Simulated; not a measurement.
**Point defect: Mn on a Si site in SiO₂**

The calculation used DFT PBE, scalar-relativistic, plane waves, PAW. Settings: 420 eV cutoff, 2×2×2 k-mesh, Gaussian smearing of 0.01 eV, collinear spin.

Host crystal, relaxed:

```
CELL_PARAMETERS angstrom
5.09930 0.00000 0.00000
-2.54965 4.41613 0.00000
0.00000 0.00000 8.62857
ATOMIC_POSITIONS crystal
Si 0.66667 0.33333 0.93720
Si 0.66667 0.33333 0.56280
Si 0.33333 0.66667 0.06280
Si 0.33333 0.66667 0.43720
O 0.00000 0.41738 0.00000
O 0.41738 0.41738 0.50000
O 0.58262 0.00000 0.50000
O 0.58262 0.58262 0.00000
O 0.00000 0.58262 0.50000
O 0.66667 0.33333 0.75000
O 0.33333 0.66667 0.25000
O 0.41738 0.00000 0.00000
```

Supercell of 36 atoms, rows in host cell vectors: 0 0 -1; 1 -1 0; -2 -1 0. Atoms relax at the host's cell, keeping the symmetry that the supercell leaves at the site. The cell is small, so energies carry finite-size errors of tenths of an eV. The host's Kohn–Sham gap is 5.45 eV. Atoms are taken from and returned to the elements' standard states.

Defect: Mn on a Si site set at (0.667, 0.333, 0.937) of the host cell. Before relaxation its nearest neighbours are 1 O at 1.61 Å, 3 O at 1.62 Å.

| charge | E_f at the valence band top (eV) | moment (μB) | largest move (Å) | atoms near the site |
| --- | --- | --- | --- | --- |
| 0 | 5.19 | 3.00 | 0.26 | 3 O at 1.76 Å, 1 O at 1.79 Å |

Timing: 5 of the runs behind this (inputs of 2 to 36 atoms) took 1.4 s to 2.6 min of wall time each (median 39 s), on 1 to 10 threads of Arm Neoverse V1 or Intel Xeon Platinum 8259CL (Skylake/Cascade Lake), where recorded. Some machines were shared with other jobs. The program was a development build.
